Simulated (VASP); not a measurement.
Runs of VASP 6.6.1 on SrHI. It takes space group P4/nmm (No. 129, tetragonal). The conventional cell has a = 4.371 Å, b = 4.371 Å, c = 8.450 Å, α = 90.00°, β = 90.00°, γ = 90.00°. I (site symmetry 4mm) has 4 Sr at 3.20 Å and 4 H at 3.35 Å as nearest neighbours. Sr (site symmetry 4mm) has 4 H at 2.76 Å as nearest neighbours. H (site symmetry -4m2) is surrounded by 4 Sr at 2.76 Å and 4 H at 3.09 Å. 

```tsv
level	potentials or basis	gap on the mesh (eV)
TB-mBJ	VASP PAW PBE potentials, release 64 (I, Sr_sv, H)	3.02
PBEsol	VASP PAW PBE potentials, release 64 (I, Sr_sv, H)	2.08
r2SCAN	VASP PAW PBE potentials, release 64 (I, Sr_sv, H)	(a)
LDA	VASP PAW LDA potentials, release 64 (I, Sr_sv, H)	2.02
```

Alike in all rows: task band structure; no spin polarisation; cell as given; k mesh 6 × 6 × 4; cutoff (eV) 520; smearing gaussian 0.02 eV.

Q: Fill in the values left out.

A: (a) 2.63.

Caveats: spin-orbit coupling is left out, which moves the levels of the heavy elements.

A k mesh can miss the band edges, and the runs leave out spin-orbit coupling on I, Sr.

Wall times with 6 atoms in the input: PBEsol band structure, 69 s; LDA band structure, 72 s; TB-mBJ band structure, 2.9 min; r2SCAN band structure, 4 min. They ran on 2 MPI ranks of Intel Xeon 6975P-C (Granite Rapids). Launch command: `mpirun -np 2 vasp_std > vasp.out`. This isn't a like-for-like benchmark. The hosts were shared with other jobs.
